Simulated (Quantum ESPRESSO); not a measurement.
# SiO2 in Quantum ESPRESSO: convergence with smearing width

Input of the first run (smearing width 0.5 eV); the others differ in this setting and in those tied to it:

File pw.in:

```
&CONTROL
  calculation = 'scf'
  prefix = 'pwscf'
  outdir = './tmp'
  pseudo_dir = './pseudo'
  tprnfor = .true.
  tstress = .true.
  disk_io = 'nowf'
/
&SYSTEM
  ibrav = 0
  nat = 9
  ntyp = 2
  ecutwfc = 91
  nbnd = 33
  occupations = 'smearing'
  smearing = 'fd'
  degauss = 0.03674932
/
&ELECTRONS
  conv_thr = 1.8d-09
  electron_maxstep = 120
  mixing_beta = 0.5
/
ATOMIC_SPECIES
Si    28.0850 Si.upf
O     15.9990 O.upf
CELL_PARAMETERS angstrom
   4.9165578074    0.0000000000    0.0000000000
  -2.4582789037    4.2578639604    0.0000000000
   0.0000000000    0.0000000000    5.4316252501
ATOMIC_POSITIONS crystal
Si     0.4687982300    0.0000000000    0.6666666667
Si     0.5312017700    0.5312017700    0.0000000000
Si     0.0000000000    0.4687982300    0.3333333333
O      0.7314397900    0.1445383600    0.4521804000
O      0.8554616400    0.5869014300    0.1188470667
O      0.4130985700    0.2685602100    0.7855137333
O      0.2685602100    0.4130985700    0.2144862667
O      0.5869014300    0.8554616400    0.8811529333
O      0.1445383600    0.7314397900    0.5478196000
K_POINTS automatic
5 5 4 0 0 0
```

Potentials or basis: unnamed-code NC SR PBE.

The run is started by

```bash
$ OMP_NUM_THREADS=1 pw.x -in pw.in > pw.out
```

The cell comes from a database or a generator and needn't be the stable form of this composition.

Hardware: 1 thread of Arm Neoverse V2 (shared host).

```csv
smearing width,"energy less the tightest run, at zero smearing (meV/atom)",SCF cycles,CPU time (s),peak memory (GiB)
0.5 eV,0.64,11,150,0.23
0.3 eV,0.01,11,150,0.23
0.2 eV,0.00,11,150,0.23
0.136 eV,0.00,11,150,0.23
0.1 eV,0.00,11,150,0.23
0.05 eV,0.00,11,150,0.23
0.025 eV,0.00,11,150,0.23
0.01 eV,0.00,11,150,0.23
```

Against the tightest run, the energy stays within 1 meV/atom from 0.5 eV on. The tightest run that finished is the yardstick and may itself not be fully converged.

The version of Quantum ESPRESSO was 7.5.
